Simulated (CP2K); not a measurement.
Crystal: SiC (Moissanite 3C).

```
Si C
1.0
     3.08157    0.00000    0.00000
     1.54079    2.66872    0.00000
     1.54079    0.88957    2.51609
Si C
1 1
Direct
  0.00000 0.00000 0.00000
  0.75000 0.75000 0.75000
```

Base run:

```yaml
Program: CP2K 2026.2
Functional: HLE16
Potentials_or_basis: POTENTIAL_UZH Si GTH-PBE-q4, C GTH-PBE-q4; TZVP-MOLOPT-PBE-GTH basis
Density_cutoff: 9184 eV
k_mesh: 10 × 10 × 10
Occupations: fermi-dirac, width 0.05 eV
Spin: no spin polarisation
```

Its results: band gap on the k mesh 2.26 eV, indirect (least direct gap 5.28 eV); pressure -37.7 GPa.

Q: After a change of settings the same cell gave: band gap on the k mesh 1.88 eV, indirect (least direct gap 5.00 eV); pressure 6.0 GPa. Which change was it?
A. functional from HLE16 to PBEsol
B. functional from HLE16 to LDA
C. functional from HLE16 to BEEF-vdW
D. functional from HLE16 to BLYP

A: D.

Caveats: the potentials were made for another functional, which shifts forces and pressure; the basis of atomic orbitals isn't converged, which shifts pressures, moduli and gaps; the potentials were made for a functional far from this one (some runs); the cell as given lies far from equilibrium (some runs).

Runs at the PBE level aren't shown here.

Cost: 6 timed runs behind this (inputs of 2 atoms) took 44 to 87 s of wall time each (median 48 s), on one thread of Arm Neoverse V2. For example: LDA band structure, 44 s; PBEsol band structure, 45 s; HLE16 band structure, 51 s; BEEF-vdW band structure, 78 s. The times give a sense of scale, and aren't a controlled comparison. The hosts were shared with other jobs, which can slow a run.
